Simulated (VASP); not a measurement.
# SrGaGeH (P3m1) in VASP: electric field gradients with PBE

Aim: the electric field gradients of SrGaGeH with PBE.

Program: VASP 6.6.1. These are calculated values, not measurements. Logs are shortened: lines on timing, memory, paths and dates and some standing lists are left out, and cuts for length are marked.

### Step 1. The crystal as given

It takes space group P3m1 (No. 156, trigonal). Conventional cell: a = 4.222 Å, b = 4.222 Å, c = 4.969 Å, α = 90.00°, β = 90.00°, γ = 120.00°. Sr (site symmetry 3m) is surrounded by 3 H at 2.48 Å. Ga (site symmetry 3m) has 1 H at 1.72 Å as nearest neighbours. Around Ge (site symmetry 3m) lie 3 Ga at 2.51 Å. Around H (site symmetry 3m) lie 1 Ga at 1.72 Å.

### Step 2. Electric field gradients, PBE

Contents of INCAR:

```
PREC = Accurate
ENCUT = 520
EDIFF = 1E-8
ISMEAR = -1
SIGMA = 0.03
LREAL = F
LASPH = T
NELM = 100
ALGO = Normal
ISIF = 2
LWAVE = F
LCHARG = F
GGA = PE
LEFG = T
NBANDS = 27
```

Contents of KPOINTS:

```
Automatic mesh
0
Gamma
  8 8 6
```

Contents of POSCAR:

```
SrGaGeH
1.0
    4.2221017938      0.0000000000      0.0000000000
   -2.1110508969      3.6564474108      0.0000000000
    0.0000000000      0.0000000000      4.9691000000
Sr Ga Ge H
1 1 1 1
Direct
    0.0000000000      0.0000000000      0.0000000000
    0.6666666667      0.3333333333      0.5585000000
    0.3333333333      0.6666666667      0.4402000000
    0.6666666667      0.3333333333      0.9056000000
```

Potentials or basis: VASP PAW PBE potentials, release 64 (Sr_sv, Ga_d, Ge_d, H).

Run with:

```
> cat potpaw_PBE.64/Sr_sv/POTCAR potpaw_PBE.64/Ga_d/POTCAR potpaw_PBE.64/Ge_d/POTCAR potpaw_PBE.64/H/POTCAR > POTCAR
> mpirun -np 1 vasp_std > vasp.out
```

OUTCAR:

```text
PREC = Accurate
   ENCUT = 520
   EDIFF = 1E-8
   ISMEAR = -1
   LREAL = F
   LASPH = T
   NELM = 100
   ISIF = 2
   GGA = PE

 ion  position               nearest neighbor table
   1  0.000  0.000  0.000-   4 2.48   4 2.48   4 2.48   3 3.28   3 3.28   3 3.28   2 3.28   2 3.28
                             2 3.28   2 3.69   2 3.69   2 3.69   3 3.70   3 3.70   3 3.70
   2  0.667  0.333  0.559-   4 1.72   3 2.51   3 2.51   3 2.51   1 3.28   1 3.28   1 3.28   1 3.69
                             1 3.69   1 3.69
   3  0.333  0.667  0.440-   2 2.51   2 2.51   2 2.51   1 3.28   1 3.28   1 3.28   1 3.70   1 3.70
                             1 3.70
   4  0.667  0.333  0.906-   2 1.72   1 2.48   1 2.48   1 2.48

  LATTYP: Found a hexagonal cell.
 ALAT       =     4.2221017938
 C/A-ratio  =     1.1769256742

  Lattice vectors:

 A1 = (   4.2221017938,   0.0000000000,   0.0000000000)
 A2 = (  -2.1110508969,   3.6564474108,   0.0000000000)
 A3 = (   0.0000000000,   0.0000000000,   4.9691000000)

Analysis of symmetry for initial positions (statically):
=====================================================================
 Subroutine PRICEL returns:
 Original cell was already a primitive cell.

 Routine SETGRP: Setting up the symmetry group for a
 hexagonal supercell.

 Subroutine GETGRP returns: Found  6 space group operations
 (whereof  6 operations were pure point group operations)
 out of a pool of 24 trial point group operations.

The static configuration has the point symmetry C_3v.

Analysis of symmetry for dynamics (positions and initial velocities):
=====================================================================
 Subroutine PRICEL returns:
 Original cell was already a primitive cell.

 Routine SETGRP: Setting up the symmetry group for a
 hexagonal supercell.

 Subroutine GETGRP returns: Found  6 space group operations
 (whereof  6 operations were pure point group operations)
 out of a pool of 24 trial point group operations.

The dynamic configuration has the point symmetry C_3v.

 Subroutine INISYM returns: Found  6 space group operations
 (whereof  6 operations are pure point group operations),
 and found     1 'primitive' translations

----------------------------------------------------------------------------------------

                                     Primitive cell

  volume of cell :      76.7124

  direct lattice vectors                    reciprocal lattice vectors
     4.222101794  0.000000000  0.000000000     0.236848861  0.136744754  0.000000000
    -2.111050897  3.656447411  0.000000000     0.000000000  0.273489507  0.000000000
     0.000000000  0.000000000  4.969100000     0.000000000  0.000000000  0.201243686

  length of vectors
     4.222101794  4.222101794  4.969100000     0.273489507  0.273489507  0.201243686

  position of ions in fractional coordinates (direct lattice)
     0.000000000  0.000000000  0.000000000
     0.666666667  0.333333333  0.558500000
     0.333333333  0.666666667  0.440200000
     0.666666667  0.333333333  0.905600000

  ion indices of the primitive-cell ions
   primitive index   ion index
                 1           1
                 2           2
                 3           3
                 4           4

----------------------------------------------------------------------------------------

 KPOINTS: Automatic mesh

Automatic generation of k-mesh.
 Grid dimensions read from file:
 generate k-points for:    8    8    6

 Generating k-lattice:

  Cartesian coordinates                     Fractional coordinates (reciprocal lattice)
     0.029606108  0.017093094  0.000000000     0.125000000  0.000000000  0.000000000
     0.000000000  0.034186188  0.000000000     0.000000000  0.125000000  0.000000000
     0.000000000  0.000000000  0.033540614     0.000000000  0.000000000  0.166666667
[... 40 lines left out ...]
   number of dos      NEDOS =    301   number of ions     NIONS =      4
   total plane-waves  NPLWV =  40960
   dimension x,y,z NGX =    32 NGY =   32 NGZ =   40
   dimension x,y,z NGXF=    64 NGYF=   64 NGZF=   80
   ions per type =               1   1   1   1
   NGX,Y,Z   is equivalent  to a cutoff of  12.60, 12.60, 13.38 a.u.
   NGXF,Y,Z  is equivalent  to a cutoff of  25.20, 25.20, 26.76 a.u.
 SYSTEM =  unknown system
   PREC   = accura    normal or accurate (medium, high low for compatibility)
   ISTART =      0    job   : 0-new  1-cont  2-samecut
   ICHARG =      2    charge: 1-file 2-atom 10-const
   ISPIN  =      1    spin polarized calculation?
   LNONCOLLINEAR =      F non collinear calculations
   LSORBIT =      F    spin-orbit coupling
   LASPH  =      T    aspherical Exc in radial PAW
   ENCUT  =  520.0 eV  38.22 Ry    6.18 a.u.   7.85  7.85  9.24*2*pi/ulx,y,z
   NELM   =    100;   NELMIN=  2; NELMDL= -5     # of ELM steps
   EDIFF  = 0.1E-07   stopping-criterion for ELM
   LREAL  =      F    real-space projection
   EDIFFG = 0.1E-06   stopping-criterion for IOM
   NSW    =      0    number of steps for IOM
   IBRION =     -1    ionic relax: 0-MD 1-quasi-New 2-CG
   NFREE  =      0    steps in history (QN), initial steepest desc. (CG)
   ISIF   =      2    stress and relaxation
   ISYM   =      2    0-nonsym 1-usesym 2-fastsym
   POTIM  = 0.5000    time-step for ionic-motion
   TEBEG  =    0.0;   TEEND  =   0.0 temperature during run
   PSTRESS=    0.0 pullay stress
   NELECT =      38.0000    total number of electrons
   NUPDOWN=      -1.0000    fix difference up-down
   EMIN   =  10.00;   EMAX   =-10.00  energy-range for DOS
   EFERMI =   0.00;   METHOD = LEGACY
   ISMEAR =    -1;   SIGMA  =   0.03  broadening in eV -4-tet -1-fermi 0-gaus
   EFERMI_NEDOS =   21; number of points for ismear=-14 and -15
   IALGO  =     38    algorithm
   IMIX   =      4    mixing-type and parameters
     AMIX     =   0.40;   BMIX     =  1.00
     AMIX_MAG =   1.60;   BMIX_MAG =  1.00
  volume/ion in A,a.u.               =      19.18       129.42
  Fermi-wavevector in a.u.,A,eV,Ry     =   1.295331  2.447821 22.828978  1.677883
  Thomas-Fermi vector in A             =   2.426858
   LORBIT       =      0    0 simple, 1 ext, 2 COOP (PROOUT), +10 PAW based schemes
   GGA     = PE    functional components
   LHFCALC =     F    Hartree Fock is set to
   AEXX    =    0.0000 exact exchange contribution
   IVDW    =     0    specifies the selected vdW correction
   LEPSILON=     F    determine dielectric tensor
   LRPA    =     F    only Hartree local field effects (RPA)
 non-spin polarized calculation
  energy-cutoff  :      520.00
  volume of cell :       76.71
 maximum number of plane-waves:      2092
 NGX is ok and might be reduce to    32
   NGX = 15   NGY = 15   NGZ = 19

 number of electron      37.9999996 magnetization

 Free energy of the ion-electron system (eV)
  ---------------------------------------------------
  ext. energy  EPLUGINS =         0.00000000
  ---------------------------------------------------
  free energy    TOTEN  =       -14.34905103 eV

  energy without entropy =      -14.34904999  energy(sigma->0) =      -14.34905051

 E-fermi :   4.3601     XC(G=0):  -9.8640

 val. band max:        4.1119022374   @ k =   0.0000   0.0000   0.5000
 cond. band min:       4.6122207906   @ k =   0.0000   0.0000   0.5000
 fundamental gap:      0.5003185532
 Fermi energy:         4.3600604699

 k-point     1 :       0.0000    0.0000    0.0000
  band No.  band energies     occupation
      1     -31.2773      2.00000
      2     -19.8012      2.00000
      3     -19.8012      2.00000
      4     -19.7435      2.00000
      5     -19.7435      2.00000
      6     -19.7319      2.00000
[... 709 lines left out ...]
     26      10.7695      0.00000
     27      11.2575      0.00000

 [... further k-points ...]
[... 5 lines left out ...]
  --------------------------------------------------------------------------------------
  -------------------------------------------------------------------------------------
  Total        0.7203112      0.7203112      0.6727831      0.0000000      0.0000000      0.0000000
  in kB       15.0440579     15.0440579     14.0514087      0.0000000      0.0000000      0.0000000
  external PRESSURE =      14.7131748 kB  Pullay stress =       0.0000000 kB

 VOLUME and BASIS-vectors are now :
 -----------------------------------------------------------------------------
  energy-cutoff  :      520.00
  volume of cell :       76.71
      direct lattice vectors                 reciprocal lattice vectors
     4.222101794  0.000000000  0.000000000     0.236848861  0.136744754  0.000000000
    -2.111050897  3.656447411  0.000000000     0.000000000  0.273489507  0.000000000
     0.000000000  0.000000000  4.969100000     0.000000000  0.000000000  0.201243686

 POSITION                                       TOTAL-FORCE (eV/Angst)
 -----------------------------------------------------------------------------------
      0.00000      0.00000      0.00000         0.000000      0.000000      0.032255
      2.11105      1.21882      2.77524        -0.000000      0.000000     -0.115571
     -0.00000      2.43763      2.18740         0.000000     -0.000000     -0.093749
      2.11105      1.21882      4.50002         0.000000      0.000000      0.177064
 -----------------------------------------------------------------------------------
    total drift:                               -0.000004      0.000003      0.000241

  FREE ENERGIE OF THE ION-ELECTRON SYSTEM (eV)
  ---------------------------------------------------
  free  energy   TOTEN  =       -14.3490510290 eV

  energy  without entropy=      -14.3490499936  energy(sigma->0) =      -14.34905051

 Electric field gradients (V/A^2)
---------------------------------------------------------------------
 ion       V_xx      V_yy      V_zz      V_xy      V_xz      V_yz
---------------------------------------------------------------------
   1     -15.911   -15.911    31.822    -0.000     0.000    -0.000
   2     -17.892   -17.891    35.784     0.001    -0.000     0.000
   3      32.496    32.491   -64.987    -0.004     0.000    -0.000
   4      -1.944    -1.943     3.887     0.000    -0.000     0.000
---------------------------------------------------------------------

 Electric field gradients after diagonalization (V/A^2)
 (convention: |V_zz| > |V_xx| > |V_yy|)
----------------------------------------------------------------------
 ion       V_xx      V_yy      V_zz     asymmetry (V_yy - V_xx)/ V_zz
----------------------------------------------------------------------
   1     -15.911   -15.911    31.822       0.000
   2     -17.893   -17.891    35.784       0.000
   3      32.498    32.489   -64.987       0.000
   4      -1.944    -1.943     3.887       0.000
----------------------------------------------------------------------

           NMR quadrupolar parameters

 Cq : quadrupolar parameter    Cq=e*Q*V_zz/h
 eta: asymmetry parameters     (V_yy - V_xx)/ V_zz
 Q  : nuclear electric quadrupole moment in mb (millibarn)
----------------------------------------------------------------------
 ion       Cq(MHz)       eta       Q (mb)
----------------------------------------------------------------------
   1       0.077       0.000       1.000
   2       0.087       0.000       1.000
   3      -0.157       0.000       1.000
   4       0.009       0.000       1.000
----------------------------------------------------------------------
```

Run time: 44 s. Hardware: 1 thread of Intel Xeon 6975P-C (Granite Rapids), shared host; peak memory 0.27 GiB.

What came out:

```yaml
Free_energy: -14.3491 eV
Pressure: 1.5 GPa
Largest_force: 0.177 eV/Å
Band_gap_on_the_k_mesh: 0.50 eV, direct
```

Forces in eV/Å, atoms in the order of the input:
```
Sr   0.000  0.000  0.032
Ga   0.000  0.000 -0.116
Ge   0.000  0.000 -0.094
H    0.000  0.000  0.177
```

Levels at points of the mesh, in eV from the valence-band top:
```tsv
k point	band 16	band 17	band 18	band 19	band 20	band 21	band 22	band 23
(0.00, 0.00, 0.00)	-4.89	-1.74	-0.58	-0.58	0.72	3.44	3.44	4.20
(0.50, 0.00, 0.00)	-7.19	-3.43	-1.62	-0.79	0.56	1.73	2.85	3.25
(0.00, 0.00, 0.50)	-6.41	-0.06	-0.06	0.00	0.50	1.85	1.85	2.94
(0.50, 0.00, 0.50)	-6.64	-4.34	-1.97	-1.70	1.43	3.23	4.25	5.26
```

Electric field gradients, principal values (V/Å²):
```tsv
atom	Vxx	Vyy	Vzz
1 Sr	-15.911	-15.911	31.822
2 Ga	-17.891	-17.893	35.784
3 Ge	32.489	32.498	-64.987
4 H	-1.943	-1.944	3.887
```

A k mesh can miss the band edges. Expect the measured gap to be larger: semilocal functionals such as PBE lack the derivative discontinuity.
